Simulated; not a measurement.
CrBr2:

```
Br Cr
1.0
     3.74467   -1.83106    0.00000
     3.74467    1.83106    0.00000
    -0.72685    0.00000    6.46595
Br Cr
2 1
Direct
  0.35423 0.35423 0.76677
  0.64577 0.64577 0.23323
  0.00000 0.00000 0.00000
```

The cell is a database's computed one.

Base run:

| Quantity | Value |
| --- | --- |
| Program | unnamed code |
| Functional | r2SCAN |
| Potentials or basis | built-in PAW |
| Cutoff | 500 eV (not typed: the program's choice for these potentials) |
| k mesh | 8 × 8 × 4 |
| Occupations | fermi-dirac, width 0.05 eV |
| Spin | collinear spin, ferromagnetic start |
| Starting moments | [0.0, 0.0, 3.0] μB |

Its results: band gap on the k mesh 1.07 eV, indirect (least direct gap 1.25 eV); pressure -0.7 GPa; net moment 4.00 μB per cell; site moments Br -0.02; Cr +3.57 μB; largest force 0.098 eV/Å.

Problem. The run is repeated on the same cell with these changes: functional from r2SCAN to LDA; cutoff from 500 eV (not typed: the program's choice for these potentials) to 420 eV (not typed: the program's choice for these potentials). What comes out?

Solution. Band gap on the k mesh 0.26 eV, indirect (least direct gap 0.47 eV); pressure -4.2 GPa; net moment 4.00 μB per cell; site moments Br -0.01; Cr +3.49 μB; largest force 0.579 eV/Å.

r2SCAN gives the wider gap, since meta-GGAs in the generalised Kohn-Sham scheme recover part of the derivative discontinuity.

Caveats: the PAW data sets come from PBE, with cores solved anew for the run's functional, which leaves a small shift of forces and pressure; the magnetic or orbital state may not be the lowest (some runs).

Wall-clock times with 3 atoms in the input: LDA band structure, 26 s; r2SCAN band structure, 46 s. They ran on one thread of Intel Xeon at 2.3 GHz. Launch command: `dft run input.yaml --threads 1 --pin off --max-ram 3584MiB --backend cpu --events-out ev --progress --plain --runs-dir out`. The times give a sense of scale, and aren't a controlled comparison. The hosts were shared, so the times are rough. The program was a development build.
